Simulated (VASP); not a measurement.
# LaSe (Fm-3m) in VASP: notebook

The runs below take LaSe through relaxation of cell and atoms, with PBE+D3(BJ), LDA.

All numbers are computed with VASP 6.6.1; they aren't measurements. Logs are shortened: lines on timing, memory, paths and dates and some standing lists are left out, and cuts for length are marked.

### Step 1. The crystal as given

The structure is cubic, space group Fm-3m (No. 225). Conventional cell: a = 6.060 Å, b = 6.060 Å, c = 6.060 Å, α = 90.00°, β = 90.00°, γ = 90.00°. Around La (site symmetry m-3m) lie 6 Se at 3.03 Å. Se (site symmetry m-3m) has 6 La at 3.03 Å as nearest neighbours.

### Step 2. Relaxation of cell and atoms, PBE+D3(BJ)

Input file INCAR:

```
SYSTEM = LaSe
PREC = Accurate
ENCUT = 600
EDIFF = 1E-6
ISMEAR = 1
SIGMA = 0.1
LREAL = .FALSE.
LASPH = .TRUE.
NELM = 80
ALGO = Normal
ISIF = 3
LWAVE = .FALSE.
LCHARG = .FALSE.
GGA = PE
IVDW = 12
IBRION = 2
NSW = 90
EDIFFG = -0.01
```

Input file KPOINTS:

```
regular mesh
0
G
  10 10 10
  0 0 0
```

Input file POSCAR:

```
LaSe
1.0
    0.0000000000      3.0300000000      3.0300000000
    3.0300000000      0.0000000000      3.0300000000
    3.0300000000      3.0300000000      0.0000000000
La Se
1 1
Direct
    0.0000000000      0.0000000000      0.0000000000
    0.5000000000      0.5000000000      0.5000000000
```

Potentials or basis: VASP PAW PBE potentials, release 64 (La, Se).

Started as:

```console
$ cat potpaw_PBE.64/La/POTCAR potpaw_PBE.64/Se/POTCAR > POTCAR
$ mpirun -np 1 vasp_std > vasp.out
```

OUTCAR:

```text
SYSTEM = LaSe
   PREC = Accurate
   ENCUT = 600
   EDIFF = 1E-6
   ISMEAR = 1
   LREAL = .FALSE.
   LASPH = .TRUE.
   NELM = 80
   ISIF = 3
   GGA = PE
   IVDW = 12
   IBRION = 2
   NSW = 90
   EDIFFG = -0.01
 IVDW          = 12

 ion  position               nearest neighbor table
   1  0.000  0.000  0.000-   2 3.03   2 3.03   2 3.03   2 3.03   2 3.03   2 3.03
   2  0.500  0.500  0.500-   1 3.03   1 3.03   1 3.03   1 3.03   1 3.03   1 3.03

  LATTYP: Found a face centered cubic cell.
 ALAT       =     6.0600000000

  Lattice vectors:

 A1 = (   0.0000000000,   3.0300000000,   3.0300000000)
 A2 = (   3.0300000000,   0.0000000000,   3.0300000000)
 A3 = (   3.0300000000,   3.0300000000,   0.0000000000)

Analysis of symmetry for initial positions (statically):
=====================================================================
 Subroutine PRICEL returns:
 Original cell was already a primitive cell.

 Routine SETGRP: Setting up the symmetry group for a
 face centered cubic supercell.

 Subroutine GETGRP returns: Found 48 space group operations
 (whereof 48 operations were pure point group operations)
 out of a pool of 48 trial point group operations.

The static configuration has the point symmetry O_h .

Analysis of symmetry for dynamics (positions and initial velocities):
=====================================================================
 Subroutine PRICEL returns:
 Original cell was already a primitive cell.

 Routine SETGRP: Setting up the symmetry group for a
 face centered cubic supercell.

 Subroutine GETGRP returns: Found 48 space group operations
 (whereof 48 operations were pure point group operations)
 out of a pool of 48 trial point group operations.

The dynamic configuration has the point symmetry O_h .

 Subroutine INISYM returns: Found 48 space group operations
 (whereof 48 operations are pure point group operations),
 and found     1 'primitive' translations

----------------------------------------------------------------------------------------

                                     Primitive cell

  volume of cell :      55.6363

  direct lattice vectors                    reciprocal lattice vectors
     0.000000000  3.030000000  3.030000000    -0.165016502  0.165016502  0.165016502
     3.030000000  0.000000000  3.030000000     0.165016502 -0.165016502  0.165016502
     3.030000000  3.030000000  0.000000000     0.165016502  0.165016502 -0.165016502

  length of vectors
     4.285067094  4.285067094  4.285067094     0.285816965  0.285816965  0.285816965

  position of ions in fractional coordinates (direct lattice)
     0.000000000  0.000000000  0.000000000
     0.500000000  0.500000000  0.500000000

  ion indices of the primitive-cell ions
   primitive index   ion index
                 1           1
[... 73 lines left out ...]
   EDIFF  = 0.1E-05   stopping-criterion for ELM
   LREAL  =      F    real-space projection
   EDIFFG = -.1E-01   stopping-criterion for IOM
   NSW    =     90    number of steps for IOM
   IBRION =      2    ionic relax: 0-MD 1-quasi-New 2-CG
   NFREE  =      1    steps in history (QN), initial steepest desc. (CG)
   ISIF   =      3    stress and relaxation
   ISYM   =      2    0-nonsym 1-usesym 2-fastsym
   POTIM  = 0.5000    time-step for ionic-motion
   TEBEG  =    0.0;   TEEND  =   0.0 temperature during run
   PSTRESS=    0.0 pullay stress
   NELECT =      17.0000    total number of electrons
   NUPDOWN=      -1.0000    fix difference up-down
   EMIN   =  10.00;   EMAX   =-10.00  energy-range for DOS
   EFERMI =   0.00;   METHOD = LEGACY
   ISMEAR =     1;   SIGMA  =   0.10  broadening in eV -4-tet -1-fermi 0-gaus
   EFERMI_NEDOS =   21; number of points for ismear=-14 and -15
   IALGO  =     38    algorithm
   IMIX   =      4    mixing-type and parameters
     AMIX     =   0.40;   BMIX     =  1.00
     AMIX_MAG =   1.60;   BMIX_MAG =  1.00
  volume/ion in A,a.u.               =      27.82       187.73
  Fermi-wavevector in a.u.,A,eV,Ry     =   1.102652  2.083710 16.542530  1.215842
  Thomas-Fermi vector in A             =   2.239098
   LORBIT       =      0    0 simple, 1 ext, 2 COOP (PROOUT), +10 PAW based schemes
   GGA     = PE    functional components
   LHFCALC =     F    Hartree Fock is set to
   AEXX    =    0.0000 exact exchange contribution
   IVDW    =    12    specifies the selected vdW correction
   LEPSILON=     F    determine dielectric tensor
   LRPA    =     F    only Hartree local field effects (RPA)
 conjugate gradient relaxation of ions
 non-spin polarized calculation
 Methfessel and Paxton  Order N= 1 SIGMA  =   0.10
  energy-cutoff  :      600.00
  volume of cell :       55.64
 maximum number of plane-waves:      1875
 NGX is ok and might be reduce to    36
   NGX = 17   NGY = 17   NGZ = 17

--------------------------------------- Ionic step        1  -------------------------------------------

 number of electron      16.9999999 magnetization

 Free energy of the ion-electron system (eV)
  ---------------------------------------------------
  ext. energy  EPLUGINS =         0.00000000
  ---------------------------------------------------
  free energy    TOTEN  =       -12.37348811 eV

  energy without entropy =      -12.37482444  energy(sigma->0) =      -12.37393355

------------------------ aborting loop because EDIFF is reached ----------------------------------------

 Edisp (eV)   -0.84844

 E8    (eV) :    -0.4224
[... 71 lines left out ...]
--------------------------------------- Ionic step        3  -------------------------------------------

 number of electron      17.0000000 magnetization

 Free energy of the ion-electron system (eV)
  ---------------------------------------------------
  ext. energy  EPLUGINS =         0.00000000
  ---------------------------------------------------
  free energy    TOTEN  =       -12.36347991 eV

  energy without entropy =      -12.36480196  energy(sigma->0) =      -12.36392060

 E-fermi :   8.1985     XC(G=0):  -9.9348

 val. band max:        8.1818754666   @ k =  -0.1000   0.1000   0.0000
 cond. band min:       8.2499657151   @ k =   0.1000   0.0000   0.0000
 fundamental gap:      0.0680902485
 Fermi energy:         8.1985152910

 k-point     1 :       0.0000    0.0000    0.0000
  band No.  band energies     occupation
      1     -25.0679      2.00000
      2      -8.6545      2.00000
      3      -8.6545      2.00000
      4      -8.6545      2.00000
      5      -6.0061      2.00000
      6       5.2144      2.00000
      7       5.2144      2.00000
      8       5.2144      2.00000
      9       8.2785      0.02001
     10       8.2785      0.02001
     11       8.2785      0.02001
     12       9.1883     -0.00000
[... 331 lines left out ...]
 k-point    24 :       0.4000    0.3000    0.0000
  band No.  band energies     occupation
      1     -25.0108      2.00000
      2      -9.2415      2.00000
      3      -8.8388      2.00000
      4      -8.8152      2.00000
      5      -5.4887      2.00000
      6       3.6598      2.00000
      7       4.7107      2.00000
      8       4.8202      2.00000
      9       6.8948      2.00000
     10       9.6562     -0.00000
     11       9.6579     -0.00000
     12       9.7382     -0.00000

 [... further k-points ...]

------------------------ aborting loop because EDIFF is reached ----------------------------------------

 Edisp (eV)   -0.86090

 E8    (eV) :    -0.4286
[... 25 lines left out ...]
  FREE ENERGIE OF THE ION-ELECTRON SYSTEM (eV)
  ---------------------------------------------------
  free  energy   TOTEN  =       -13.2243841292 eV

  energy  without entropy=      -13.2257061744  energy(sigma->0) =      -13.22482481

 reached required accuracy - stopping structural energy minimisation
```

Run time: 81 s. Hardware: 1 thread of Intel Xeon Platinum 8488C (Sapphire Rapids), shared host; peak memory 0.26 GiB.

Results:

```yaml
Free_energy: -13.2244 eV
Relaxed_volume: 27.44 Å³/atom
Relaxed_cell: a = 4.265 Å, b = 4.265 Å, c = 4.265 Å, α = 60.00°, β = 60.00°, γ = 60.00°
Space_group_after_relaxing_to_0.05_Å: Fm-3m (No. 225)
Energy_gained_by_relaxing: 1.2 meV/atom
Ionic_steps: 3
Pressure_after_relaxing: 0.0 GPa
Band_gap_on_the_k_mesh: none (metal or under the smearing width)
Dispersion_energy_per_atom: -0.430 eV
```

The path:
| step | energy change (eV) | largest force (eV/Å) | pressure (GPa) | volume (Å³) |
| --- | --- | --- | --- | --- |
| 1 | 0.0000 | 0.0000 | -1.01 | 55.64 |
| 2 | -0.0007 | 0.0000 | 0.87 | 54.24 |
| 3 | -0.0025 | 0.0000 | 0.00 | 54.87 |

Final structure:
```xyz
2
Lattice="0.0000 3.0160 3.0160 3.0160 0.0000 3.0160 3.0160 3.0160 0.0000" Properties=species:S:1:pos:R:3 pbc="T T T"
La    0.0000    0.0000    0.0000
Se    3.0160    3.0160    3.0160
```

Levels at points of the mesh, in eV from the Fermi level:
| k point | band 7 | band 8 | band 9 | band 10 | band 11 | band 12 |
| --- | --- | --- | --- | --- | --- | --- |
| (0.00, 0.00, 0.00) | -2.98 | -2.98 | 0.08 | 0.08 | 0.08 | 0.99 |
| (0.50, 0.00, 0.00) | -4.54 | -4.54 | 0.97 | 1.36 | 1.36 | 1.67 |
| (0.50, 0.50, 0.00) | -3.16 | -3.16 | -1.84 | 1.51 | 1.52 | 1.62 |

Caveat: pairwise dispersion overbinds metals, which lowers pressure and volume.

### Step 3. Relaxation of cell and atoms, PBE+D3(BJ)

This run uses another cell than the first one, of 27.44 Å³/atom, 0.986 times its volume.

INCAR, as its differences from that of step 2:

```diff
@@ -3,3 +3,3 @@
 ENCUT = 600
-EDIFF = 1E-6
+EDIFF = 1E-7
 ISMEAR = 1
@@ -17,2 +17,2 @@
 NSW = 90
-EDIFFG = -0.01
+EDIFFG = -0.005
```

KPOINTS is that of step 2.

Input file POSCAR:

```
LaSe                                    
1.0
   -0.0000000000      3.0160411682      3.0160411682
    3.0160411682     -0.0000000000      3.0160411682
    3.0160411682      3.0160411682      0.0000000000
  La              Se            
     1     1
Direct
     0.0000000000000000    0.0000000000000000    0.0000000000000000
     0.5000000000000000    0.5000000000000000    0.5000000000000000
```

Potentials or basis: VASP PAW PBE potentials, release 64 (La, Se).

Started as:

```console
$ cat potpaw_PBE.64/La/POTCAR potpaw_PBE.64/Se/POTCAR > POTCAR
$ mpirun -np 1 vasp_std > vasp.out
```

OUTCAR:

```text
SYSTEM = LaSe
   PREC = Accurate
   ENCUT = 600
   EDIFF = 1E-7
   ISMEAR = 1
   LREAL = .FALSE.
   LASPH = .TRUE.
   NELM = 80
   ISIF = 3
   GGA = PE
   IVDW = 12
   IBRION = 2
   NSW = 90
   EDIFFG = -0.005
 IVDW          = 12

 ion  position               nearest neighbor table
   1  0.000  0.000  0.000-   2 3.02   2 3.02   2 3.02   2 3.02   2 3.02   2 3.02
   2  0.500  0.500  0.500-   1 3.02   1 3.02   1 3.02   1 3.02   1 3.02   1 3.02

  LATTYP: Found a face centered cubic cell.
 ALAT       =     6.0320823364

  Lattice vectors:

 A1 = (   0.0000000000,   3.0160411682,   3.0160411682)
 A2 = (   3.0160411682,   0.0000000000,   3.0160411682)
 A3 = (   3.0160411682,   3.0160411682,   0.0000000000)

Analysis of symmetry for initial positions (statically):
=====================================================================
 Subroutine PRICEL returns:
 Original cell was already a primitive cell.

 Routine SETGRP: Setting up the symmetry group for a
 face centered cubic supercell.

 Subroutine GETGRP returns: Found 48 space group operations
 (whereof 48 operations were pure point group operations)
[... 181 lines left out ...]
      6       5.2143      2.00000
      7       5.2143      2.00000
      8       5.2143      2.00000
      9       8.2786      0.01997
     10       8.2786      0.01997
     11       8.2786      0.01997
     12       9.2331     -0.00000
[... 331 lines left out ...]
 k-point    24 :       0.4000    0.3000    0.0000
  band No.  band energies     occupation
      1     -25.0109      2.00000
      2      -9.2414      2.00000
      3      -8.8387      2.00000
      4      -8.8151      2.00000
      5      -5.4888      2.00000
      6       3.6598      2.00000
      7       4.7107      2.00000
      8       4.8202      2.00000
      9       6.8948      2.00000
     10       9.6567     -0.00000
     11       9.6586     -0.00000
     12       9.7389     -0.00000

 [... further k-points ...]

------------------------ aborting loop because EDIFF is reached ----------------------------------------

 Edisp (eV)   -0.86090

 E8    (eV) :    -0.4286

  FORCE on cell =-STRESS in cart. coord.  units (eV):
  Direction    XX          YY          ZZ          XY          YZ          ZX
  --------------------------------------------------------------------------------------
  -------------------------------------------------------------------------------------
  Total       0.00103     0.00103     0.00103     0.00000     0.00000    -0.00000
  in kB       0.03002     0.03002     0.03002     0.00000     0.00000    -0.00000
  external pressure =        0.03 kB  Pullay stress =        0.00 kB

 VOLUME and BASIS-vectors are now :
 -----------------------------------------------------------------------------
  energy-cutoff  :      600.00
  volume of cell :       54.87
      direct lattice vectors                 reciprocal lattice vectors
     0.000000000  3.016041168  3.016041168    -0.165780230  0.165780230  0.165780230
     3.016041168  0.000000000  3.016041168     0.165780230 -0.165780230  0.165780230
     3.016041168  3.016041168  0.000000000     0.165780230  0.165780230 -0.165780230

 POSITION                                       TOTAL-FORCE (eV/Angst)
 -----------------------------------------------------------------------------------
      0.00000      0.00000      0.00000         0.000000     -0.000000     -0.000000
      3.01604      3.01604      3.01604        -0.000000      0.000000      0.000000
 -----------------------------------------------------------------------------------
    total drift:                                0.000000      0.000000      0.000000

  FREE ENERGIE OF THE ION-ELECTRON SYSTEM (eV)
  ---------------------------------------------------
  free  energy   TOTEN  =       -13.2243206862 eV

  energy  without entropy=      -13.2256428059  energy(sigma->0) =      -13.22476139

 reached required accuracy - stopping structural energy minimisation
```

OSZICAR:

```text
N       E                     dE             d eps       ncg     rms          rms(c)
DAV:   1     0.161393522056E+03    0.16139E+03   -0.67692E+03  1128   0.201E+03
DAV:   2     0.417335367971E+01   -0.15722E+03   -0.15429E+03  1664   0.265E+02
DAV:   3    -0.107633535888E+02   -0.14937E+02   -0.14366E+02  1596   0.121E+02
DAV:   4    -0.123258223257E+02   -0.15625E+01   -0.13496E+01  2064   0.274E+01
DAV:   5    -0.124288672332E+02   -0.10304E+00   -0.10184E+00  1724   0.660E+00    0.356E+00
DAV:   6    -0.123585056935E+02    0.70362E-01   -0.21710E-01  1664   0.347E+00    0.231E+00
DAV:   7    -0.123602279341E+02   -0.17222E-02   -0.15135E-01  1752   0.350E+00    0.697E-01
DAV:   8    -0.123634692454E+02   -0.32413E-02   -0.19816E-02  2200   0.141E+00    0.170E-01
DAV:   9    -0.123634192671E+02    0.49978E-04   -0.97473E-04  1656   0.398E-01    0.106E-01
DAV:  10    -0.123634220837E+02   -0.28166E-05   -0.15142E-04  2144   0.160E-01    0.237E-02
DAV:  11    -0.123634164811E+02    0.56026E-05   -0.47702E-05  1888   0.631E-02    0.669E-03
DAV:  12    -0.123634166630E+02   -0.18191E-06   -0.76250E-06  1920   0.308E-02    0.200E-03
DAV:  13    -0.123634164828E+02    0.18015E-06   -0.71342E-07  1656   0.101E-02    0.179E-03
DAV:  14    -0.123634164708E+02    0.11984E-07   -0.10400E-07  1116   0.321E-03
   1 F= -.13224321E+02 E0= -.13224761E+02  d E =-.132243E+02
```

CONTCAR:

```text
LaSe
   1.00000000000000
     0.0000000000000000    3.0160411682000001    3.0160411682000001
     3.0160411682000001    0.0000000000000000    3.0160411682000001
     3.0160411682000001    3.0160411682000001    0.0000000000000000
  La              Se
     1     1
Direct
     0.0000000000000000    0.0000000000000000    0.0000000000000000
     0.5000000000000000    0.5000000000000000    0.5000000000000000

  0.00000000E+00  0.00000000E+00  0.00000000E+00
  0.00000000E+00  0.00000000E+00  0.00000000E+00
```

Wall time 36 s (1 thread of Intel Xeon Platinum 8488C (Sapphire Rapids), shared host); peak memory 0.25 GiB.

What came out:

- Free energy: -13.2243 eV
- Pressure after relaxing: 0.0 GPa
- Band gap on the k mesh: none (metal or under the smearing width)
- Dispersion energy per atom: -0.430 eV

Final structure:
```
La Se
1.0
     0.00000    3.01604    3.01604
     3.01604    0.00000    3.01604
     3.01604    3.01604    0.00000
La Se
1 1
Direct
  0.00000 0.00000 0.00000
  0.50000 0.50000 0.50000
```

Levels at points of the mesh, in eV from the Fermi level:
```tsv
k point	band 6	band 7	band 8	band 9	band 10	band 11	band 12
(0.00, 0.00, 0.00)	-2.98	-2.98	-2.98	0.08	0.08	0.08	1.03
(0.50, 0.00, 0.00)	-5.70	-4.54	-4.54	0.97	1.36	1.36	1.67
(0.50, 0.50, 0.00)	-3.75	-3.16	-3.16	-1.84	1.51	1.52	1.62
```

Caveat: the relaxation stopped at its first step, so nothing moved; pairwise dispersion overbinds metals, which lowers pressure and volume.

### Step 4. Relaxation of cell and atoms, LDA

Input file INCAR:

```
ALGO     = Normal         # electronic algorithm
EDIFF    = 1E-6           # SCF threshold, eV
EDIFFG   = -0.01          # ionic threshold
ENCUT    = 600            # plane-wave cutoff, eV
GGA      = CA             # functional
IBRION   = 2              # ionic algorithm
ISIF     = 3              # what is computed and relaxed
ISMEAR   = 1              # smearing method
LASPH    = T              # aspherical terms in the spheres
LCHARG   = F              # write CHGCAR
LREAL    = F              # projectors in reciprocal space
LWAVE    = F              # write WAVECAR
NELM     = 80             # most SCF steps
NSW      = 90             # ionic steps
PREC     = Accurate       # precision mode
SIGMA    = 0.1            # smearing width, eV
```

Input file KPOINTS:

```
k-points
0
Gamma
  10 10 10
```

Input file POSCAR:

```
LaSe
1.0
    0.0000000000      3.0300000000      3.0300000000
    3.0300000000      0.0000000000      3.0300000000
    3.0300000000      3.0300000000      0.0000000000
La Se
1 1
Direct
    0.0000000000      0.0000000000      0.0000000000
    0.5000000000      0.5000000000      0.5000000000
```

Potentials or basis: VASP PAW LDA potentials, release 64 (La, Se).

Started as:

```console
$ cat potpaw_LDA.64/La/POTCAR potpaw_LDA.64/Se/POTCAR > POTCAR
$ mpirun -np 1 vasp_std > vasp.out
```

It took 41 s on 1 thread of Intel Xeon 6975P-C (Granite Rapids), shared host; peak memory 0.22 GiB.

Results (log left out):

* Free energy: -13.8528 eV
* Relaxed volume: 26.72 Å³/atom
* Relaxed cell: a = 4.228 Å, b = 4.228 Å, c = 4.228 Å, α = 60.00°, β = 60.00°, γ = 60.00°
* Space group after relaxing (to 0.05 Å): Fm-3m (No. 225)
* Energy gained by relaxing: 11.0 meV/atom
* Ionic steps: 3
* Pressure after relaxing: 0.0 GPa
* Band gap on the k mesh: none (metal or under the smearing width)

The path:
| step | energy change (eV) | largest force (eV/Å) | pressure (GPa) | volume (Å³) |
| --- | --- | --- | --- | --- |
| 1 | 0.0000 | 0.0000 | -3.06 | 55.64 |
| 2 | -0.0024 | 0.0000 | 3.33 | 51.47 |
| 3 | -0.0220 | 0.0000 | -0.03 | 53.43 |

Final structure:
```
La Se
1.0
     0.00000    2.98943    2.98943
     2.98943    0.00000    2.98943
     2.98943    2.98943    0.00000
La Se
1 1
Direct
  0.00000 0.00000 0.00000
  0.50000 0.50000 0.50000
```

Levels at points of the mesh, in eV from the Fermi level:
```csv
k point,band 5,band 6,band 7,band 8,band 9,band 10,band 11,band 12
"(0.00, 0.00, 0.00)",-14.19,-2.91,-2.91,-2.91,0.08,0.08,0.08,1.05
"(0.50, 0.00, 0.00)",-12.66,-5.72,-4.54,-4.54,0.97,1.34,1.34,1.66
"(0.50, 0.50, 0.00)",-14.04,-3.60,-3.05,-3.05,-1.89,1.50,1.50,1.61
```

Spin-orbit coupling is left out, which matters for the levels of La. LDA usually gives volumes a few per cent too small.
